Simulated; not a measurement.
**LaRh3B2**

**What was measured.** A cell as deposited of hexagonal LaRh3B2 (space group P6/mmm), temperature not stated, from the Crystallography Open Database (1983, doi:10.1016/0304-8853(83)90060-4), has a, c = 5.483, 3.141 Å and 13.63 Å³/atom.

Computed with an electronic-structure code (plane waves, PAW, 420 eV cutoff): PBE, scalar-relativistic, no spin polarisation, 6×6×10 k-mesh, Gaussian smearing of 0.05 eV. The datasets are the program's generated set soft_2.

```
CELL_PARAMETERS angstrom
5.49069 0.00000 0.00000
-2.74535 4.75508 0.00000
0.00000 0.00000 3.17374
ATOMIC_POSITIONS crystal
La 0.00000 0.00000 0.00000
B 0.33333 0.66667 0.00000
B 0.66667 0.33333 0.00000
Rh 0.50000 0.00000 0.50000
Rh 0.50000 0.50000 0.50000
Rh 0.00000 0.50000 0.50000
```

The chain of runs began from a cell as deposited in COD, expanded in volume.

The geometry was relaxed with PBE and stays fixed; the gap of the first row includes a band path, the others are on their meshes. A negative pressure means that the level wants a smaller cell.

| level | k-mesh | gap (eV) | P (GPa) | f electrons (Löwdin) | rough cost (core-min) |
| --- | --- | --- | --- | --- | --- |
| PBE | 6×6×10 | metal | 0.0 | 0.30 | – |

(1) Give the gap and the pressure for r²SCAN (6×6×10, 500 eV).

(2) Give the gap and the pressure for PBE with spin–orbit coupling (6×6×10).

(3) Give the gap and the pressure for LDA (6×6×10).

(4) What do the gap and the pressure become under PBEsol (6×6×10)?

Answers:

(1) Gap zero (metallic), pressure -2.5 GPa; cost of the order of 24 core-seconds.

(2) Gap zero (metallic), pressure 0.0 GPa; cost roughly 110 core-seconds.

(3) Gap zero (metallic), pressure -11.0 GPa; cost about 9 core-seconds.

(4) Gap zero (metallic), pressure -6.8 GPa; cost about 9 core-seconds.

**Why the levels differ.**

To first order a pressure P at this geometry moves the equilibrium volume by ΔV/V ≈ P/B0, with B0 = 197 GPa from PBE's equation of state: r²SCAN −2.46/197.2 = −1.2 %, about 13.6 Å³/atom; PBEsol −6.79/197.2 = −3.4 %, about 13.3 Å³/atom; LDA −11.05/197.2 = −5.6 %, about 13.0 Å³/atom (from 13.81). These are estimates, not relaxations.

The database's cell has 13.63 Å³/atom; among these estimates r²SCAN comes closest.

The pressures rise from LDA over PBEsol to PBE. The gradient terms favour an uneven density and so weaken the binding; PBEsol's are smaller than PBE's, and LDA has none.

**Against experiment.** PBE gives 5.491, 3.174 Å and 13.81 Å³/atom, +1.3 % in volume (+0.4 % in length) from the database's cell. The axes miss by +0.1 %, +1.0 %. PBE usually overestimates volumes by a few per cent.

Pressures are a third of the stress tensor's trace; costs are rough, on shared cores (Arm Neoverse V2).
